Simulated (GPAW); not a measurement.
# SiC (Moissanite 3C) (F-43m) in GPAW: notebook

One crystal, SiC (Moissanite 3C), is run at these levels: PBE; tasks: single point.

All numbers are computed with GPAW 26.7.0; they aren't measurements. Logs are shortened: lines on timing, memory, paths and dates and some standing lists are left out, and cuts for length are marked. The log counts tension as positive stress, the text compression.

**Measured values to compare with.**

From “Insight into the structural, elastic and electronic properties of a new orthorhombic 6O-SiC polytype”, 2020, pmc:7200658, for a bulk crystal of SiC: band gap 2.4 eV (indirect).

The runs below are set against these values where they give the same quantity.

**1. Starting point**

The structure is cubic, space group F-43m (No. 216). Conventional cell: a = 4.358 Å, b = 4.358 Å, c = 4.358 Å, α = 90.00°, β = 90.00°, γ = 90.00°. Si (site symmetry -43m) is surrounded by 4 C at 1.89 Å. C (site symmetry -43m) is surrounded by 4 Si at 1.89 Å.

**2. Single point, PBE**

The input, run.py:

```python
from ase.io import read
from gpaw import PW
from gpaw.dft import DFT

atoms = read('POSCAR')

dft = DFT(atoms,
          mode=PW(800),
          xc='PBE',
          kpts={'size': (10, 10, 10), 'gamma': True},
          occupations={'name': 'fermi-dirac', 'width': 0.05},
          nbands=11,
          convergence={'density': 1e-05, 'energy': 1e-05},
          maxiter=150,
          txt='gpaw.txt')
print(f'Energy: {dft.calculate_energy():.6f} eV')
print('Forces (eV/A):')
print(dft.calculate_forces().round(4))
print('Stress (eV/A^3):', dft.calculate_stress().round(6))
dft.write_gpw_file('gs.gpw')
```

The input, POSCAR:

```
SiC
1.0
    0.0000000000      2.1790000000      2.1790000000
    2.1790000000      0.0000000000      2.1790000000
    2.1790000000      2.1790000000      0.0000000000
Si C
1 1
Direct
    0.0000000000      0.0000000000      0.0000000000
    0.7500000000      0.7500000000      0.7500000000
```

Potentials or basis: GPAW PAW data sets (gpaw-data 1.2.1), pw.

On the command line:

```
$ OMP_NUM_THREADS=1 python run.py
```

gpaw.txt:

```text
Diagonalizing LCAO Hamiltonian
Converting LCAO to pw mode

                 C

       Si

Atoms  # Å, Bohr magnetons
|   | symbol |        x |        y |        z |    initial magnetic moments |
|---|--------|----------|----------|----------|-----------------------------|
| 0 |     Si | 0.000000 | 0.000000 | 0.000000 | ( 0.0000,  0.0000,  0.0000) |
| 1 |      C | 3.268500 | 3.268500 | 3.268500 | ( 0.0000,  0.0000,  0.0000) |

Unit cell  # Å
| periodic |        x |        y |        z |  lengths |    angles |
|----------|----------|----------|----------|----------|-----------|
|      yes | 0.000000 | 2.179000 | 2.179000 | 3.081571 | 60.000000 |
|      yes | 2.179000 | 0.000000 | 2.179000 | 3.081571 | 60.000000 |
|      yes | 2.179000 | 2.179000 | 0.000000 | 3.081571 | 60.000000 |

Number of symmetries: 24
Symmetry operations  # r_c * U_cc + t_c -> r_c
|    | kind |            matrix            |
|----|------|------------------------------|
|  0 |  E   |  1, 0, 0,  0, 1, 0,  0, 0, 1 |
|  1 |  σ   |  1, 0, 0,  0, 0, 1,  0, 1, 0 |
|  2 |  σ   |  1, 0,-1,  0, 1,-1,  0, 0,-1 |
|  3 |  C3  |  1, 0,-1,  0, 0,-1,  0, 1,-1 |
|  4 |  C3  |  1,-1, 0,  0,-1, 1,  0,-1, 0 |
|  5 |  σ   |  1,-1, 0,  0,-1, 0,  0,-1, 1 |
|  6 |  σ   |  0, 1, 0,  1, 0, 0,  0, 0, 1 |
|  7 |  C3  |  0, 1, 0,  0, 0, 1,  1, 0, 0 |
|  8 |  C2  |  0, 1,-1,  1, 0,-1,  0, 0,-1 |
|  9 |  S4  |  0, 1,-1,  0, 0,-1,  1, 0,-1 |
| 10 |  C3  |  0, 0, 1,  1, 0, 0,  0, 1, 0 |
| 11 |  σ   |  0, 0, 1,  0, 1, 0,  1, 0, 0 |
| 12 |  S4  |  0, 0,-1,  1, 0,-1,  0, 1,-1 |
| 13 |  C3  |  0, 0,-1,  0, 1,-1,  1, 0,-1 |
| 14 |  S4  |  0,-1, 1,  1,-1, 0,  0,-1, 0 |
| 15 |  C2  |  0,-1, 1,  0,-1, 0,  1,-1, 0 |
| 16 |  C3  |  0,-1, 0,  1,-1, 0,  0,-1, 1 |
| 17 |  S4  |  0,-1, 0,  0,-1, 1,  1,-1, 0 |
| 18 |  S4  | -1, 1, 0, -1, 0, 1, -1, 0, 0 |
| 19 |  C3  | -1, 1, 0, -1, 0, 0, -1, 0, 1 |
| 20 |  C3  | -1, 0, 1, -1, 1, 0, -1, 0, 0 |
| 21 |  S4  | -1, 0, 1, -1, 0, 0, -1, 1, 0 |
| 22 |  σ   | -1, 0, 0, -1, 1, 0, -1, 0, 1 |
| 23 |  C2  | -1, 0, 0, -1, 0, 1, -1, 1, 0 |

BZ-sampling:
  Number of BZ points: 1000
  Number of IBZ points: 47

  Monkhorst-Pack size: [10, 10, 10]
  Monkhorst-Pack shift: [0.05, 0.05, 0.05]

K-points  # in reciprocal-cell coordinates
|     |                                coordinates |     weight |
|-----|--------------------------------------------|------------|
|   0 | (  0.00000000,   0.00000000,   0.00000000) | 0.00100000 |
|   1 | (  0.10000000,   0.10000000,   0.00000000) | 0.00600000 |
|   2 | (  0.10000000,   0.10000000,   0.10000000) | 0.00800000 |
|   3 | (  0.20000000,   0.10000000,   0.10000000) | 0.01200000 |
|   4 | (  0.20000000,   0.20000000,   0.00000000) | 0.00600000 |
|   5 | (  0.20000000,   0.20000000,   0.10000000) | 0.02400000 |
|   6 | (  0.20000000,   0.20000000,   0.20000000) | 0.00800000 |
|   7 | (  0.30000000,   0.20000000,   0.10000000) | 0.02400000 |
|   8 | (  0.30000000,   0.20000000,   0.20000000) | 0.02400000 |
|   9 | (  0.30000000,   0.30000000,   0.00000000) | 0.00600000 |
| ... |                                            |            |
|  46 | (  0.50000000,   0.50000000,   0.50000000) | 0.00400000 |

Plane wave coefficients: 1090
Cutoff: 800.0 eV

Spin-components: 1 (collinear spins)
Bands:           11
Projectors:      10
Spin-degeneracy: 2
Datatype:        complex128

Density:
  Valence electrons: 8.0
  Components: 1
  Grid points: [21 21 21]
  Charge: 0.0  # |e|

Potential:
  Grid points: [21 21 21]

species:
  Si:
    name:    Silicon
    Z:       14.0
    valence: 4
    core:    10
    charge:  0.0  # [|e|]
    compensation charges:
      type: gauss
      rc: 0.33  # [Å]
      lmax: 2
    cutoffs:
      filter: 1.86  # [Å]
      core: 2.06  # [Å]
    projectors
    | kind |    occ | energy [eV] | rcut [Å] |
    |------|--------|-------------|----------|
    |   3s |  2.000 |     -10.812 |    1.058 |
    |   3p |  2.000 |      -4.081 |    1.058 |
    |    s |        |      16.399 |    1.058 |
    |    p |        |      23.130 |    1.058 |
    |    d |        |       0.000 |    1.058 |

    Using partial waves for Si as LCAO basis

  C:
    name:    Carbon
    Z:       6.0
    valence: 4
    core:    2
    charge:  0.0  # [|e|]
    compensation charges:
      type: gauss
      rc: 0.20  # [Å]
      lmax: 2
    cutoffs:
      filter: 1.14  # [Å]
      core: 1.14  # [Å]
    projectors
    | kind |    occ | energy [eV] | rcut [Å] |
    |------|--------|-------------|----------|
    |   2s |  2.000 |     -13.751 |    0.635 |
    |   2p |  2.000 |      -5.284 |    0.635 |
    |    s |        |      13.461 |    0.635 |
    |    p |        |      21.927 |    0.635 |
    |    d |        |       0.000 |    0.635 |

    Using partial waves for C as LCAO basis

Reference energy: -8913.972366  # eV

eigensolver:
  PPCG
  Converge bands: occupied
  niter=2

density mixing:
  MSR1-Mixer
  Pratt-step length: 0.05
  Maximum mixing coefficient: 0.75
  Old densities: 10
  SVD Regularization: 0.005
  Good broyden scale: 1.0
  Trust region scale: 1.0
  Backstep threshold: 4.0
  History deletion threshold: 6.0
  Fourier metric: weight=20.0, sigma=0.015

occupation numbers:
  Fermi-Dirac:
    width: 0.0500  # eV

poisson solver:
  ecut: 6400.0  # eV

xc functional:
[... 9 lines left out ...]
|iter     | |      energy | eigst |  dens |
|---------|-|-------------|-------|-------|
|iter:   1| |  -16.600380 | -0.14 |       |
|iter:   2| |  -16.224166 | -2.40 | -0.56 |
|iter:   3| |  -14.971365 | -0.86 | -0.61 |
|iter:   4| |  -14.976867 | -2.91 | -1.32 |
|iter:   5| |  -14.980123 | -3.44 | -1.68 |
|iter:   6| |  -14.980190 | -5.39 | -2.69 |
|iter:   7| |  -14.980196c| -6.57 | -3.26 |
|iter:   8| |  -14.980196c| -8.21c| -4.13 |
|iter:   9| |  -14.980196c| -8.47c| -5.07c|
SCF steps: 9
Energy contributions relative to reference atoms: (reference = -8913.972366)

Energy contributions:
  Kinetic:          16.218554
  Coulomb:         -13.664417
  Zero:             -0.014558
  External:          0.000000
  Xc:              -17.519776
  Entropy:          -0.000000
  Spinorbit:         0.000000
  ----------------------------
  Free energy:     -14.980196
  Extrapolated:    -14.980196

Forces  # eV/Ang
|       x |        y |        z |
|---------|----------|----------|
| 0.00000 | -0.00000 | -0.00000 |  # Si   0
| 0.00000 |  0.00000 | -0.00000 |  # C    1

Stress tensor  # eV/Ang^3
|         x |         y |         z |
|-----------|-----------|-----------|
| -0.028154 |  0.000000 | -0.000000 |
|  0.000000 | -0.028154 |  0.000000 |
| -0.000000 |  0.000000 | -0.028154 |

Writing to gs.gpw (mode='')

  __  _  _
 | _ |_)|_||  |
 |__||  | ||/\| - 26.7.0

Input parameters:
  mode=PW(ecut=800.0),
  convergence={'density': 1e-05, 'energy': 1e-05},
  kpts=MonkhorstPack(size=(10, 10, 10), gamma=True),
  maxiter=150,
  nbands=11,
  occupations=Occupations(name='fermi-dirac', width=0.05),
  xc=XC(name='PBE')
# Writing to gs.gpw (mode='')
```

It took 14 s on 1 thread of Arm Neoverse V1, shared host; peak memory 0.14 GiB.

Results:

```
Free energy            : -14.9802 eV
Pressure               : 4.5 GPa
Band gap on the k mesh : 1.35 eV, indirect (least direct gap 4.54 eV)
```

**3. Single point, PBE (volume scaled by 1.04)**

The input, run.py:

```python
from ase.dft.bandgap import bandgap
from ase.io import write
from ase.spacegroup import crystal
from ase.units import GPa
from gpaw import GPAW, PW, setup_paths

setup_paths.insert(0, '.')

# Si 4a
# C 4c
atoms = crystal(['Si', 'C'],
                basis=[[0.0, 0.0, 0.0],
                       [0.25, 0.25, 0.25]],
                spacegroup=216, setting=1,  # F-43m
                cellpar=[4.41534868, 4.41534868, 4.41534868, 90.0, 90.0, 90.0],
                primitive_cell=True)

calc = GPAW(mode=PW(800),
            xc='PBE',
            kpts={'size': (8, 8, 8), 'gamma': True},
            occupations={'name': 'fermi-dirac', 'width': 0.01},
            setups='sg15',
            nbands=-7,
            convergence={'density': 1e-05, 'energy': 1e-05},
            maxiter=150,
            txt='gpaw.txt')
atoms.calc = calc
energy = atoms.get_potential_energy()
forces = atoms.get_forces()
stress = atoms.get_stress()
calc.write('gs.gpw')
write('result.traj', atoms)
print(f'Energy: {energy:.6f} eV')
print('Forces (eV/A):')
print(forces.round(4))
print('Stress (GPa):', (stress / GPa).round(3))
print('Fermi level:', round(calc.get_fermi_level(), 4), 'eV')
print(f'Gap: {bandgap(calc)[0]:.4f} eV, direct: {bandgap(calc, direct=True)[0]:.4f} eV')
```

Potentials or basis: SG15 ONCV 1.2, pw.

On the command line:

```
$ OMP_NUM_THREADS=1 python run.py
```

It took 9.5 s on 1 thread of Arm Neoverse V1, shared host; peak memory 0.14 GiB.

The run converged. Its results:

* Free energy: -262.7785 eV
* Pressure: -6.1 GPa
* Band gap on the k mesh: 1.41 eV, indirect (least direct gap 4.49 eV)

Levels at points of the mesh, in eV from the valence-band top:
| k point | band 2 | band 3 | band 4 | band 5 | band 6 | band 7 |
| --- | --- | --- | --- | --- | --- | --- |
| (0.00, 0.00, 0.00) | 0.00 | 0.00 | 0.00 | 5.78 | 7.09 | 7.09 |
| (0.50, 0.50, 0.00) | -7.65 | -3.08 | -3.08 | 1.41 | 4.20 | 13.58 |
| (0.50, 0.50, 0.50) | -8.29 | -1.03 | -1.03 | 5.10 | 7.10 | 7.10 |

**4. Single point, PBE**

The input, run.py:

```python
from ase.dft.bandgap import bandgap
from ase.io import read, write
from ase.units import GPa
from gpaw import GPAW, PW

atoms = read('SiC.cif')

calc = GPAW(mode=PW(550),
            xc='PBE',
            kpts={'size': (8, 8, 8), 'gamma': True},
            occupations={'name': 'fermi-dirac', 'width': 0.01},
            nbands=11,
            convergence={'density': 1e-05, 'energy': 1e-05},
            maxiter=150,
            txt='gpaw.txt')
atoms.calc = calc
energy = atoms.get_potential_energy()
forces = atoms.get_forces()
stress = atoms.get_stress()
calc.write('gs.gpw')
write('result.traj', atoms)
print(f'Energy: {energy:.6f} eV')
print('Forces (eV/A):')
print(forces.round(4))
print('Stress (GPa):', (stress / GPa).round(3))
print('Fermi level:', round(calc.get_fermi_level(), 4), 'eV')
print(f'Gap: {bandgap(calc)[0]:.4f} eV, direct: {bandgap(calc, direct=True)[0]:.4f} eV')
```

The input, SiC.cif:

```cif
data_SiC
_cell_length_a 3.08157135
_cell_length_b 3.08157135
_cell_length_c 3.08157135
_cell_angle_alpha 60.00000000
_cell_angle_beta 60.00000000
_cell_angle_gamma 60.00000000
_space_group_name_H-M_alt 'P1'
_space_group_name_Hall 'P 1'
_space_group_IT_number 1
loop_
_space_group_symop_operation_xyz
'x,y,z'
loop_
_atom_site_label
_atom_site_type_symbol
_atom_site_symmetry_multiplicity
_atom_site_Wyckoff_symbol
_atom_site_fract_x
_atom_site_fract_y
_atom_site_fract_z
_atom_site_occupancy
Si1 Si 1 a 0.0000000000 0.0000000000 0.0000000000 1
C1 C 1 a 0.7500000000 0.7500000000 0.7500000000 1
```

Potentials or basis: GPAW PAW data sets (gpaw-data 1.2.1), pw.

On the command line:

```
$ OMP_NUM_THREADS=1 python run.py
```

gpaw.txt:

```text
__  _  _
 | _ |_)|_||  |
 |__||  | ||/\| - 26.7.0

Input parameters:
  mode=PW(ecut=550.0),
  convergence={'density': 1e-05, 'energy': 1e-05},
  kpts=MonkhorstPack(size=(8, 8, 8), gamma=True),
  maxiter=150,
  nbands=11,
  occupations=Occupations(name='fermi-dirac', width=0.01),
  xc=XC(name='PBE')

Diagonalizing LCAO Hamiltonian
Converting LCAO to pw mode

                    C

       Si

Atoms  # Å, Bohr magnetons
|   | symbol |        x |        y |        z |    initial magnetic moments |
|---|--------|----------|----------|----------|-----------------------------|
| 0 |     Si | 0.000000 | 0.000000 | 0.000000 | ( 0.0000,  0.0000,  0.0000) |
| 1 |      C | 4.622357 | 2.668719 | 1.887069 | ( 0.0000,  0.0000,  0.0000) |

Unit cell  # Å
| periodic |        x |        y |        z |  lengths |    angles |
[... 174 lines left out ...]

Energy contributions:
  Kinetic:          16.255199
  Coulomb:         -13.679619
  Zero:             -0.021308
  External:          0.000000
  Xc:              -17.524284
  Entropy:          -0.000000
  Spinorbit:         0.000000
  ----------------------------
  Free energy:     -14.970012
  Extrapolated:    -14.970012

dipole moment: (-11.382123, -6.571472, -4.646732)  # |e|*Ang

Fermi level: 9.347
Eigenvalues  # (at kpt = [0.000, 0.000, 0.000])
| band index |      eig [eV] | occ [0-2] |
|------------|---------------|-----------|
|          0 |        -7.164 |     2.000 |
|          1 |         8.250 |     2.000 |
|          2 |         8.250 |     2.000 |
|          3 |         8.250 |     2.000 |
|          4 |        14.512 |     0.000 |
|          5 |        15.551 |     0.000 |
|          6 |        15.551 |     0.000 |
|          7 |        15.551 |     0.000 |
|          8 |        22.762 |     0.000 |
|          9 |        22.762 |     0.000 |
|         10 |        24.741 |     0.000 |

Gap: 1.350 eV
Transition (v -> c):
  (s=0, k=0, n=3, [0.00, 0.00, 0.00]) -> (s=0, k=24, n=4, [0.50, 0.50, 0.00])
Direct/indirect transitions are different
Direct gap: 4.542 eV
Transition at: (s=0, k=24, n=3, [0.50, 0.50, 0.00])

Forces  # eV/Ang
|        x |        y |        z |
|----------|----------|----------|
| -0.00000 | -0.00000 |  0.00000 |  # Si   0
|  0.00000 |  0.00000 | -0.00000 |  # C    1

Stress tensor  # eV/Ang^3
|         x |         y |         z |
|-----------|-----------|-----------|
| -0.029209 | -0.000000 |  0.000000 |
| -0.000000 | -0.029209 |  0.000000 |
| -0.000000 |  0.000000 | -0.029209 |

# Writing to gs.gpw (mode='')
```

stdout:

```text
Energy: -14.970012 eV
Forces (eV/A):
[[-0. -0.  0.]
 [ 0.  0. -0.]]
Stress (GPa): [-4.68 -4.68 -4.68  0.    0.   -0.  ]
Fermi level: 9.3469 eV
Gap: 1.3499 eV, direct: 4.5424 eV
```

Run time: 6.9 s. Hardware: 1 thread of Arm Neoverse V1, shared host; peak memory 0.13 GiB.

The run converged, but some of its settings lie outside the range that counts as converged, so its numbers aren't taken as properties of the crystal.

Results:

* Free energy: -14.9700 eV
* Pressure: 4.7 GPa
* Band gap on the k mesh: 1.35 eV, indirect (least direct gap 4.54 eV)

Caveat: the cutoff is short for stress and forces, so pressures can be off by a GPa or more.

**5. How close it comes**

Step 2. Against the measured gap of SiC, 2.4 eV (indirect; quoted in “Insight into the structural, elastic and electronic properties of a new orthorhombic 6O-SiC polytype”, 2020, pmc:7200658), the calculated 1.35 eV is off by -1.05 eV. The value is that of PBE on a finite k mesh, which can miss the band edges, without temperature or zero-point motion. Semilocal functionals fall short of measured gaps as a rule.
